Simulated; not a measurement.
# Fe3N (P6_322): energies of magnetic orders

One table from this session's results is given with a row withheld; the runs are named, their logs left out.

Method: DFT PBE, scalar-relativistic, plane waves, PAW.

2 further runs of the same task are left out: 2 set aside as unsound or not needed.

### The system as given

Symmetry: P6_322, No. 182, hexagonal system. Conventional cell: a = 4.650 Å, b = 4.650 Å, c = 4.305 Å, α = 90.00°, β = 90.00°, γ = 120.00°. Fe (site symmetry 2) is surrounded by 2 N at 1.90 Å. Around N (site symmetry 32) lie 6 Fe at 1.90 Å.

As a file:

```
Fe N
1.0
     4.64998    0.00000    0.00000
    -2.32499    4.02700    0.00000
     0.00000    0.00000    4.30496
Fe N
6 2
Direct
  0.00000 0.67292 0.00000
  0.32708 0.32708 0.00000
  0.67292 0.00000 0.00000
  0.32708 0.00000 0.50000
  0.67292 0.67292 0.50000
  0.00000 0.32708 0.50000
  0.33333 0.66667 0.25000
  0.66667 0.33333 0.75000
```

This cell comes from an earlier session at PBE: 10.077 Å³/atom at 0.00 GPa, on a 8×8×8 mesh.

Set-up of the first run:

File input.yaml:

```yaml
crystal:
  lattice:
    - [4.6499756858, 0.0, 0.0]
    - [-2.3249878429, 4.0269970708, 0.0]
    - [0.0, 0.0, 4.304957484]
  atoms:
    - { symbol: Fe, position: [0.0, 0.6729154623, 0.0], spin: 2.5 }
    - { symbol: Fe, position: [0.3270845377, 0.3270845377, 0.0], spin: 2.5 }
    - { symbol: Fe, position: [0.6729154623, 0.0, 0.0], spin: 2.5 }
    - { symbol: Fe, position: [0.3270845377, 0.0, 0.5], spin: -2.5 }
    - { symbol: Fe, position: [0.6729154623, 0.6729154623, 0.5], spin: -2.5 }
    - { symbol: Fe, position: [0.0, 0.3270845377, 0.5], spin: -2.5 }
    - { symbol: "N", position: [0.3333333333, 0.6666666667, 0.25] }
    - { symbol: "N", position: [0.6666666667, 0.3333333333, 0.75] }
basis:
  ecutwfc: 420
  ecutrho_ratio: 4
kpoints:
  mp_grid: { grid: [8, 8, 8] }
hamiltonian:
  xc: pbe
scf:
  occupations: { method: gaussian, width: 0.05 }
  lower_state_search: "off"
output:
  forces: true
  stress: true
  eigenvalues: true
  populations: true
magnetization:
  spin_polarized: true
```

Command:

```
> dft run input.yaml --threads 4 --pin off --max-ram 10240MiB --backend cpu --events-out ev --progress --plain --runs-dir out
```

Among the steps run: Antiferromagnetic, in the cell as typed; Ferromagnetic, larger cell; Antiferromagnetic, propagation vector (0, 0, 1/2); No spin polarisation.

One of the session's tables, all rows but one given; the rest of the session is left out.

```
                                            order  above the lowest (meV/atom)  largest moment (μB)  pressure (GPa)
                                    ferromagnetic                          0.0                 1.94             0.0
      antiferromagnetic, in the cell as typed (1)                        123.2                 1.68            -2.0
      antiferromagnetic, in the cell as typed (2)                        101.1                 1.86            -2.3
antiferromagnetic, propagation vector (0, 0, 1/2)                            ?                    ?               ?
                             no spin polarisation                        204.3                 0.00           -16.3
```

Estimate the missing values for antiferromagnetic, propagation vector (0, 0, 1/2).

The run gave: above the lowest (meV/atom): 64.7; largest moment (μB): 1.82; pressure (GPa): -0.8. In the column «above the lowest (meV/atom)» it lies between ferromagnetic (0.0) and antiferromagnetic, in the cell as typed (2) (101.1).

The first row is the run of the earlier session that started with parallel moments (-3456.4315 eV/atom).

To keep in mind: Only these orders were tried, at zero temperature; the one found in experiment may not be among them.

Wall-clock times, where recorded: PBE single point (5 runs, 8 to 16 atoms), 8.1 s to 3.3 min each; PBE cell relaxation (8 atoms), 5.9 min. They ran on 4 threads of Intel Xeon at 2.1 GHz (Emerald Rapids). The times give a sense of scale, and aren't a controlled comparison. The hosts were shared with other jobs. The program was a development build.
